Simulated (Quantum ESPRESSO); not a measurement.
# VO2 (P1) in Quantum ESPRESSO: convergence with SCF threshold

Aim: find how far SCF threshold must go before the results for VO2 settle, at PBE. This setting moves, with any that are tied to it; all else stays.

Everything below comes from runs of Quantum ESPRESSO 7.5. Logs are shortened: lines on timing, memory, paths and dates and some standing lists are left out, and cuts for length are marked.

### 1 The cell of the first run

The typed cell holds 12 atoms: a = 5.436 Å, b = 4.505 Å, c = 5.434 Å, α = 90.00°, β = 112.01°, γ = 90.00°.

The cell comes from a database or a generator and needn't be the stable form of this composition.

The cell isn't the ideal one: atoms moved at random, drawn with an rms of 0.1 Å.

### 2 With SCF threshold 0.001 Ry

pw.in reads:

```
&CONTROL
  calculation = 'scf'
  prefix = 'pwscf'
  outdir = './tmp'
  pseudo_dir = './pseudo'
  tprnfor = .true.
  tstress = .true.
  disk_io = 'nowf'
/
&SYSTEM
  ibrav = 0
  nat = 12
  ntyp = 2
  ecutwfc = 45
  ecutrho = 360
  nbnd = 67
  occupations = 'smearing'
  smearing = 'mp'
  degauss = 0.00734986
  nspin = 2
  starting_magnetization(1) = 0.1538
  starting_magnetization(2) = 0
/
&ELECTRONS
  conv_thr = 0.001
  electron_maxstep = 120
  mixing_beta = 0.3
/
ATOMIC_SPECIES
V     50.9415 v_pbe_v1.4.uspp.F.UPF
O     15.9990 o_pbe_v1.2.uspp.F.UPF
CELL_PARAMETERS angstrom
   5.4364849039    0.0000000000    0.0000000000
   0.0000000000    4.5049560000    0.0000000000
  -2.0368015928    0.0000000000    5.0376292691
ATOMIC_POSITIONS crystal
V      0.2494340000   -0.0076240000    0.2577700000
V      0.7469970000    0.5245320000    0.2500980000
V      0.7527330000    0.9979980000    0.7789130000
V      0.2373890000    0.4948760000    0.7199980000
O      0.4168460000    0.3293710000    0.0995570000
O      0.6090400000    0.8126680000    0.3992860000
O      0.5990080000    0.7290930000    0.9023430000
O      0.4186170000    0.2030070000    0.6204620000
O      0.1014290000    0.7935090000    0.8988850000
O      0.8884220000    0.3193790000    0.6088930000
O      0.8955530000    0.2103930000    0.0980730000
O      0.0900460000    0.7048050000    0.3900070000
K_POINTS automatic
2 2 2 0 0 0
```

Potentials or basis: GBRV 1.5 PBE.

Command:

```sh
$ OMP_NUM_THREADS=1 pw.x -in pw.in > pw.out
```

pw.out:

```text
This program is part of the open-source Quantum ESPRESSO suite
     for quantum simulation of materials; please cite
[... 6 lines left out ...]
     --------------------
     sticks:   dense  smooth     PW     G-vecs:    dense   smooth      PW
     Sum        2509    1255    375                96015    33951    5589

     Using Slab Decomposition

     bravais-lattice index     =            0
     lattice parameter (alat)  =      10.2735  a.u.
     unit-cell volume          =     832.5907 (a.u.)^3
     number of atoms/cell      =           12
     number of atomic types    =            2
     number of electrons       =       100.00
     number of Kohn-Sham states=           67
     kinetic-energy cutoff     =      45.0000  Ry
     charge density cutoff     =     360.0000  Ry
     scf convergence threshold =      1.0E-03
     mixing beta               =       0.3000
     number of iterations used =            8  plain     mixing
     Exchange-correlation= SLA  PW   PBE  PBE
                           (   1   4   3   4   0   0   0)

     celldm(1)=  10.273468  celldm(2)=   0.000000  celldm(3)=   0.000000
     celldm(4)=   0.000000  celldm(5)=   0.000000  celldm(6)=   0.000000

     crystal axes: (cart. coord. in units of alat)
               a(1) = (   1.000000   0.000000   0.000000 )
               a(2) = (   0.000000   0.828652   0.000000 )
               a(3) = (  -0.374654   0.000000   0.926634 )

[... 350 lines left out ...]
    11.2031  11.3951  11.4902  11.5792  11.6151  11.6895  11.8166  11.8947
    12.0203  12.0545  12.1030  12.3405  13.6876  13.7589  13.9258  14.1347
    14.2338  14.5922  14.7183

          k = 0.0000-0.6034-0.5396 (  4256 PWs)   bands (ev):

   -54.9098 -54.6624 -54.4713 -54.2189 -28.8747 -28.7729 -28.6621 -28.6102
   -28.5404 -28.5285 -28.3929 -28.2613 -28.1893 -28.1355 -28.0589 -27.9512
    -8.7825  -8.4844  -8.4121  -8.2223  -7.8983  -7.7670  -7.6393  -7.4163
     3.8741   3.9630   4.0726   4.2104   4.2627   4.4108   4.5032   4.6227
     5.3654   5.5540   5.7998   5.9776   6.1953   6.3445   6.5667   6.6505
     6.8932   6.9671   7.0588   7.2596   7.6457   7.9372   8.0387   8.2083
    11.1990  11.2648  11.3081  11.4489  11.5678  11.6377  11.8787  11.9502
    12.1248  12.1353  12.2541  12.2719  13.4229  13.5454  13.7662  13.8768
    14.4323  14.5930  14.8935
[... 39 lines left out ...]
   -54.9099 -54.6627 -54.4710 -54.2188 -28.8786 -28.7832 -28.6747 -28.6334
   -28.5414 -28.5158 -28.3982 -28.2341 -28.1842 -28.1351 -28.0457 -27.9497
    -8.8901  -8.6480  -8.4131  -8.2120  -7.7411  -7.6938  -7.5925  -7.3919
     3.3449   3.3912   3.7983   3.8623   4.5896   4.6808   4.9048   5.2637
     5.4128   5.5333   5.8213   6.1166   6.3624   6.4320   6.6105   6.8683
     6.9895   7.0480   7.2584   7.4041   7.7032   7.7767   7.9220   8.1204
    10.6982  10.8190  10.9218  10.9487  11.2696  11.3158  11.8294  11.8666
    12.3455  12.3924  12.5443  12.5890  13.0076  13.0693  14.1649  14.2327
    14.4443  14.5986  15.3206

     the Fermi energy is    10.2726 ev

!    total energy              =    -839.52373036 Ry
     estimated scf accuracy    <       0.00044154 Ry
     smearing contrib. (-TS)   =       0.00034386 Ry
     internal energy E=F+TS    =    -839.52407422 Ry

     The total energy is F=E-TS. E is the sum of the following terms:
     one-electron contribution =    -327.83695611 Ry
     hartree contribution      =     211.66714032 Ry
     xc contribution           =    -136.39333872 Ry
     ewald contribution        =    -586.96091970 Ry

     total magnetization       =     4.00 Bohr mag/cell
     absolute magnetization    =     5.23 Bohr mag/cell

     convergence has been achieved in  10 iterations

     negative rho (up, down):  6.824E-04 6.128E-03

     Forces acting on atoms (cartesian axes, Ry/au):

     atom    1 type  1   force =     0.03762449    0.02606924   -0.06570459
     atom    2 type  1   force =    -0.05634976   -0.05749142    0.02203252
     atom    3 type  1   force =     0.06312155    0.04080478   -0.00521863
     atom    4 type  1   force =    -0.06366605   -0.01300069    0.05538201
     atom    5 type  2   force =    -0.01252028   -0.01316136    0.00010487
     atom    6 type  2   force =    -0.03452920    0.02577023    0.01531191
     atom    7 type  2   force =    -0.02110737   -0.04863715    0.00928237
     atom    8 type  2   force =    -0.01153046   -0.00401555   -0.03554754
     atom    9 type  2   force =    -0.00505773    0.03330381    0.01221199
     atom   10 type  2   force =     0.04641009    0.00282695   -0.02138533
     atom   11 type  2   force =     0.02103906   -0.00922957    0.00550923
     atom   12 type  2   force =     0.03656567    0.01676072    0.00802120

     Total force =     0.198037     Total SCF correction =     0.041914
     SCF correction compared to forces is large: reduce conv_thr to get better values

     Computing stress (Cartesian axis) and pressure

     negative rho (up, down):  6.824E-04 6.128E-03
          total   stress  (Ry/bohr**3)                   (kbar)     P=      -36.39
  -0.00023678   0.00011536  -0.00059889          -34.83       16.97      -88.10
   0.00011536   0.00020742  -0.00007631           16.97       30.51      -11.23
  -0.00059889  -0.00007631  -0.00071286          -88.10      -11.23     -104.87

=------------------------------------------------------------------------------=
   JOB DONE.
=------------------------------------------------------------------------------=
```

It took 90 s on 1 thread of Arm Neoverse V2, shared host; peak memory 0.46 GiB.

Results:

```yaml
Free_energy: -11422.3022 eV
Pressure: -3.6 GPa
Largest_force: 2.195 eV/Å
Band_gap_on_the_k_mesh: none (metal or under the smearing width)
Net_moment: 4.00 μB per cell
Absolute_moment: 5.23 μB per cell
Site_moments: V +1.00, +0.72, +0.62, +0.84; O -0.08, -0.07, -0.05, -0.06 μB
Valence_electrons_inside_the_program's_atomic_spheres: V 8.97, 8.93, 8.96; O 4.79, 4.83, 4.86, 4.84, 4.80, 4.81, 4.87
```

### 3 With SCF threshold 0.0001 Ry

Edit pw.in of step 2 so:

```diff
@@ -24,3 +24,3 @@
 &ELECTRONS
-  conv_thr = 0.001
+  conv_thr = 0.0001
   electron_maxstep = 120
```

Potentials or basis: GBRV 1.5 PBE.

Command:

```sh
$ OMP_NUM_THREADS=1 pw.x -in pw.in > pw.out
```

It took 1.9 min on 1 thread of Arm Neoverse V2, shared host; peak memory 0.46 GiB.

What came out:

* Free energy: -11422.3055 eV
* Pressure: -5.3 GPa
* Largest force: 2.171 eV/Å
* Band gap on the k mesh: none (metal or under the smearing width)
* Net moment: 4.00 μB per cell
* Absolute moment: 5.18 μB per cell
* Site moments: V +1.00, +0.71, +0.60, +0.83; O -0.08, -0.06, -0.05, -0.07 μB
* Valence electrons inside the program's atomic spheres: V 8.96, 8.93, 8.95; O 4.80, 4.83, 4.86, 4.84, 4.81, 4.87

### 4 With SCF threshold 1e-05 Ry

Edit pw.in of step 3 so:

```diff
@@ -24,3 +24,3 @@
 &ELECTRONS
-  conv_thr = 0.0001
+  conv_thr = 1d-05
   electron_maxstep = 120
```

Command:

```sh
$ OMP_NUM_THREADS=1 pw.x -in pw.in > pw.out
```

Wall time 2.3 min (1 thread of Arm Neoverse V2, shared host); peak memory 0.46 GiB.

What came out:

```
Free energy                                           : -11422.3057 eV
Pressure                                              : -5.1 GPa
Largest force                                         : 2.175 eV/Å
Band gap on the k mesh                                : none (metal or under the smearing width)
Net moment                                            : 4.00 μB per cell
Absolute moment                                       : 5.16 μB per cell
Site moments                                          : V +1.00, +0.71, +0.60, +0.83; O -0.08, -0.06, -0.04 μB
Valence electrons inside the program's atomic spheres : V 8.96, 8.93, 8.95; O 4.80, 4.83, 4.86, 4.84, 4.81, 4.87
```

### 5 With SCF threshold 1e-06 Ry

Edit pw.in of step 4 so:

```diff
@@ -24,3 +24,3 @@
 &ELECTRONS
-  conv_thr = 1d-05
+  conv_thr = 1d-06
   electron_maxstep = 120
```

Command:

```sh
$ OMP_NUM_THREADS=1 pw.x -in pw.in > pw.out
```

It took 2.5 min on 1 thread of Arm Neoverse V2, shared host; peak memory 0.46 GiB.

What came out:

```yaml
Free_energy: -11422.3057 eV
Pressure: -5.1 GPa
Largest_force: 2.177 eV/Å
Band_gap_on_the_k_mesh: none (metal or under the smearing width)
Net_moment: 4.00 μB per cell
Absolute_moment: 5.16 μB per cell
Site_moments: V +1.00, +0.71, +0.60, +0.83; O -0.08, -0.06, -0.04 μB
Valence_electrons_inside_the_program's_atomic_spheres: V 8.96, 8.93, 8.95; O 4.80, 4.83, 4.86, 4.84, 4.81, 4.87
```

### 6 With SCF threshold 1e-07 Ry

Edit pw.in of step 5 so:

```diff
@@ -24,3 +24,3 @@
 &ELECTRONS
-  conv_thr = 1d-06
+  conv_thr = 1d-07
   electron_maxstep = 120
```

Potentials or basis: GBRV 1.5 PBE.

Command:

```sh
$ OMP_NUM_THREADS=1 pw.x -in pw.in > pw.out
```

Run time: 2.8 min. Hardware: 1 thread of Arm Neoverse V2, shared host; peak memory 0.46 GiB.

It converged, with:

* Free energy: -11422.3057 eV
* Pressure: -5.1 GPa
* Largest force: 2.177 eV/Å
* Band gap on the k mesh: none (metal or under the smearing width)
* Net moment: 4.00 μB per cell
* Absolute moment: 5.16 μB per cell
* Site moments: V +1.00, +0.71, +0.60, +0.83; O -0.08, -0.06, -0.04, -0.07 μB
* Valence electrons inside the program's atomic spheres: V 8.96, 8.93, 8.95; O 4.80, 4.83, 4.86, 4.84, 4.81, 4.87

### 7 With SCF threshold 1e-08 Ry

Edit pw.in of step 6 so:

```diff
@@ -24,3 +24,3 @@
 &ELECTRONS
-  conv_thr = 1d-07
+  conv_thr = 1d-08
   electron_maxstep = 120
```

Command:

```sh
$ OMP_NUM_THREADS=1 pw.x -in pw.in > pw.out
```

Wall time 3.2 min (1 thread of Arm Neoverse V2, shared host); peak memory 0.46 GiB.

It converged, with:

```
Free energy                                           : -11422.3057 eV
Pressure                                              : -5.1 GPa
Largest force                                         : 2.177 eV/Å
Band gap on the k mesh                                : none (metal or under the smearing width)
Net moment                                            : 4.00 μB per cell
Absolute moment                                       : 5.16 μB per cell
Site moments                                          : V +1.00, +0.71, +0.60, +0.83; O -0.08, -0.06, -0.04, -0.07 μB
Valence electrons inside the program's atomic spheres : V 8.96, 8.93, 8.95; O 4.80, 4.83, 4.86, 4.84, 4.81, 4.87
```

### 8 With SCF threshold 1e-10 Ry

Edit pw.in of step 7 so:

```diff
@@ -24,3 +24,3 @@
 &ELECTRONS
-  conv_thr = 1d-08
+  conv_thr = 1d-10
   electron_maxstep = 120
```

Command:

```sh
$ OMP_NUM_THREADS=1 pw.x -in pw.in > pw.out
```

Wall time 3.8 min (1 thread of Arm Neoverse V2, shared host); peak memory 0.46 GiB.

Results (log left out):

```yaml
Free_energy: -11422.3057 eV
Pressure: -5.1 GPa
Largest_force: 2.177 eV/Å
Band_gap_on_the_k_mesh: none (metal or under the smearing width)
Net_moment: 4.00 μB per cell
Absolute_moment: 5.16 μB per cell
Site_moments: V +1.00, +0.71, +0.60, +0.83; O -0.08, -0.06, -0.04, -0.07 μB
Valence_electrons_inside_the_program's_atomic_spheres: V 8.96, 8.93, 8.95; O 4.80, 4.83, 4.86, 4.84, 4.81, 4.87
```

### 9 With SCF threshold 1e-12 Ry

Edit pw.in of step 8 so:

```diff
@@ -24,3 +24,3 @@
 &ELECTRONS
-  conv_thr = 1d-10
+  conv_thr = 1d-12
   electron_maxstep = 120
```

Potentials or basis: GBRV 1.5 PBE.

Command:

```sh
$ OMP_NUM_THREADS=1 pw.x -in pw.in > pw.out
```

It took 4.5 min on 1 thread of Arm Neoverse V2, shared host; peak memory 0.46 GiB.

It converged, with:

```
Free energy                                           : -11422.3057 eV
Pressure                                              : -5.1 GPa
Largest force                                         : 2.177 eV/Å
Band gap on the k mesh                                : none (metal or under the smearing width)
Net moment                                            : 4.00 μB per cell
Absolute moment                                       : 5.16 μB per cell
Site moments                                          : V +1.00, +0.71, +0.60, +0.83; O -0.08, -0.06, -0.04, -0.07 μB
Valence electrons inside the program's atomic spheres : V 8.96, 8.93, 8.95; O 4.80, 4.83, 4.86, 4.84, 4.81, 4.87
```

### 10 Summary

```csv
SCF threshold,"energy less the tightest run, at zero smearing (meV/atom)",pressure (GPa),largest force (eV/Å),absolute moment (μB),SCF cycles,CPU time (s),peak memory (GiB)
0.001 Ry,0.28,-3.64,2.195,5.23,10,90,0.46
0.0001 Ry,0.02,-5.30,2.171,5.18,13,110,0.46
1e-05 Ry,0.00,-5.10,2.175,5.16,16,140,0.46
1e-06 Ry,0.00,-5.13,2.177,5.16,18,150,0.46
1e-07 Ry,0.00,-5.14,2.177,5.16,20,170,0.46
1e-08 Ry,0.00,-5.14,2.177,5.16,23,190,0.46
1e-10 Ry,0.00,-5.14,2.177,5.16,28,230,0.46
1e-12 Ry,0.00,-5.14,2.177,5.16,34,270,0.46
```

Against the tightest run, the energy stays within 1 meV/atom from 0.001 Ry on; the pressure stays within 0.1 GPa from 1e-05 Ry on; the largest force stays within 0.005 eV/Å from 1e-05 Ry on; the absolute moment stays within 0.02 μB from 1e-05 Ry on. The tightest run that finished is the yardstick and may itself not be fully converged.

Caveats: all runs use coarse meshes; semilocal functionals often make such compounds metallic where correlation or magnetic order opens a gap, which also shifts bond lengths.
